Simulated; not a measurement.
CrBr2 under changes of volume

One of the cells (29.557 Å³/atom); the others are scaled copies at fixed shape and fractional positions:

```
Br Cr
1.0
     3.74467   -1.83106    0.00000
     3.74467    1.83106    0.00000
    -0.72685    0.00000    6.46595
Br Cr
2 1
Direct
  0.35423 0.35423 0.76677
  0.64577 0.64577 0.23323
  0.00000 0.00000 0.00000
```

The cell is a database's computed one.

- Program: an electronic-structure code
- Functional: LDA
- Potentials or basis: built-in PAW
- Cutoff: 420 eV (not typed: the program's choice for these potentials)
- k mesh: 7 × 7 × 4
- Occupations: fermi-dirac, width 0.05 eV
- Spin: collinear spin, ferromagnetic start
- Starting moments: [0.0, 0.0, 3.0] μB

```tsv
volume (Å³/atom)	energy over the lowest point (meV/atom)	pressure (GPa)	largest force (eV/Å)
27.783	0.00	-2.1	0.170
28.374	9.23	-2.9	0.315
28.966	?	?	?
29.557	35.52	-4.2	0.579
30.148	51.98	-4.7	0.696
30.739	70.28	-5.2	0.803
31.330	90.22	-5.6	0.902
```

Question: What does the run at 28.966 Å³/atom give?

Answer: Energy over the lowest point 21.17 meV/atom; pressure -3.6 GPa; largest force 0.452 eV/Å.

Worked out: A Birch-Murnaghan fit of order 3 (a polynomial in V^(-2/3)) to the other rows has no minimum within the range. It gives 21.19 meV/atom at 28.966 Å³/atom, against the run's 21.17, and -dE/dV = -3.6 GPa, against -3.6.

Energies are extrapolated to zero smearing.

Caveats: the PAW data sets come from PBE, with cores solved anew for the run's functional, which leaves a small shift of forces and pressure.

Timing: 7 timed runs behind this (LDA single point; inputs of 3 atoms) took 10 to 14 s of wall time each (median 13 s), on one thread of Intel Xeon at 2.3 GHz. Launch command: `dft run input.yaml --threads 1 --pin off --max-ram 3584MiB --backend cpu --events-out ev --progress --plain --runs-dir out`. The hosts were shared, and the program was a development build.
